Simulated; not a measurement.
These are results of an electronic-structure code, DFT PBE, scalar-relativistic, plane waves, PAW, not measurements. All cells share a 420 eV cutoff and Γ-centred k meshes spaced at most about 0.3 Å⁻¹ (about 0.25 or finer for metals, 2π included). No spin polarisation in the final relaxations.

These are static total energies at zero pressure. Lower structures may exist.

Question: Order these relaxed structures of PdPt by energy, lowest first, with the energy over the lowest of them.
A.

```xyz
2
Lattice="2.6895 0.0000 0.0000 -1.3448 2.3292 0.0000 0.0000 0.0000 5.3347" Properties=species:S:1:pos:R:3 pbc="T T T"
Pd    0.0000    0.0000    0.0000
Pt    0.0000    0.0000    2.6673
```

B.

```xyz
2
Lattice="2.7605 0.0000 0.0000 -1.3802 2.3906 0.0000 0.0000 0.0000 4.7035" Properties=species:S:1:pos:R:3 pbc="T T T"
Pd    0.0000    0.0000    0.0000
Pt    1.3802    0.7969    2.3517
```

C.

```xyz
2
Lattice="0.0000 2.6178 2.6178 2.6178 0.0000 2.6178 2.6178 2.6178 0.0000" Properties=species:S:1:pos:R:3 pbc="T T T"
Pd    2.6178    2.6178    2.6178
Pt    0.0000    0.0000    0.0000
```

D.

```xyz
2
Lattice="1.3935 0.8046 4.5845 -1.3935 0.8046 4.5845 0.0000 -1.6091 4.5845" Properties=species:S:1:pos:R:3 pbc="T T T"
Pd    0.0000    0.0000    0.0000
Pt    0.0000    0.0000    6.8768
```

Answer: D (0 meV/atom), B (44 meV/atom), A (216 meV/atom), C (564 meV/atom). Forms: D CuPt (L1_1) type, R-3m; B Pd and Pt ordered on hcp sites, P-6m2; A P6/mmm; C rock salt type, Fm-3m. Counting all near atoms (those within 1.25 times the shortest distance at each site): D has Pd 12, Pt 12; B has Pd 12, Pt 12; A has Pd 8, Pt 8; C has Pd 6, Pt 6.

Spin–orbit coupling, which can matter for Pt, is left out. The R-3m cell at 15.4 Å³/atom was relaxed from a Materials Project cell. With atoms moved at random, P-6m2 came back. Other cells relaxed within their symmetry can be saddle points. Some candidate types were left out of the draw beforehand, so a known form may be missing.

Run times: 4 of the runs behind this (PBE cell relaxation; inputs of 2 atoms) took 16 s to 2.3 min of wall time each, on one thread of Intel Xeon 6975P-C (Granite Rapids). Launch command: `dft run input.yaml --threads 1 --pin off --max-ram 2560MiB --backend cpu --events-out ev --progress --plain --runs-dir out`. The hosts were shared, so the times are rough. The program was a development build.
